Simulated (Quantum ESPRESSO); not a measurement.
Crystal: CdTe.

```
CELL_PARAMETERS angstrom
0.00000 3.20500 3.20500
3.20500 0.00000 3.20500
3.20500 3.20500 0.00000
ATOMIC_POSITIONS crystal
Te 0.75000 0.75000 0.75000
Cd 0.00000 0.00000 0.00000
```

```yaml
Program: Quantum ESPRESSO 7.5
Task: Wannier functions
Functional: LDA
Potentials_or_basis: PseudoDojo 0.4.1 SR LDA standard
Cutoff: 1388 eV
Density_cutoff: 5551 eV
k_mesh: 7 × 7 × 7
Occupations: fermi-dirac, width 0.05 eV
Spin: no spin polarisation
Form_of_the_LDA_correlation: PW92
Mixing_beta: 0.5
Most_SCF_iterations: 120
SCF_threshold: 4e-10 Ry
k_mesh_for_the_Wannier_functions: 3 × 3 × 3
Projections: Te sp, Cd spd
```

Start: atomic projections with disentanglement, frozen window up to 2.3 eV over the reference level; the lowest 9 bands are left out. The reference level is the Fermi level, or the middle of the gap.

With atomic projections with disentanglement, how many functions result, how localised are they, and how well do they interpolate the bands?

13 functions with spreads from 0.60 to 1.75 Å², 15.2 Å² in all; they miss the direct bands by 72 meV (root mean square).

Wannier functions:
```csv
function,nearest atom,distance (Å),spread (Å²),on-site energy from the reference level (eV)
1,1 Te,0.69,1.25,-2.16
2,1 Te,0.69,1.25,-2.16
3,1 Te,0.69,1.25,-2.16
4,1 Te,0.69,1.25,-2.16
5,2 Cd,0.97,1.74,2.12
6,2 Cd,0.97,1.75,2.18
7,2 Cd,0.97,1.75,2.16
8,2 Cd,0.97,1.75,2.19
9,2 Cd,0.06,0.60,-8.09
10,2 Cd,0.09,0.65,-7.68
11,2 Cd,0.10,0.66,-7.53
12,2 Cd,0.06,0.60,-8.02
13,2 Cd,0.10,0.67,-7.47
```

Parts of the spread (Å²): invariant 12.63, diagonal 0.012, off-diagonal 2.54, total 15.18. Against the direct bands the interpolation misses by 72 meV (root mean square) and 369 meV at most, for states up to 1 eV over the reference level.

Caveat: spin-orbit coupling is left out, which moves the levels of the heavy elements; the Wannier minimisation didn't converge.

Time and hardware: the Quantum ESPRESSO run behind this (2 atoms in its input) took 9.7 min of wall time on one thread of Arm Neoverse V2. The host was shared with other jobs.
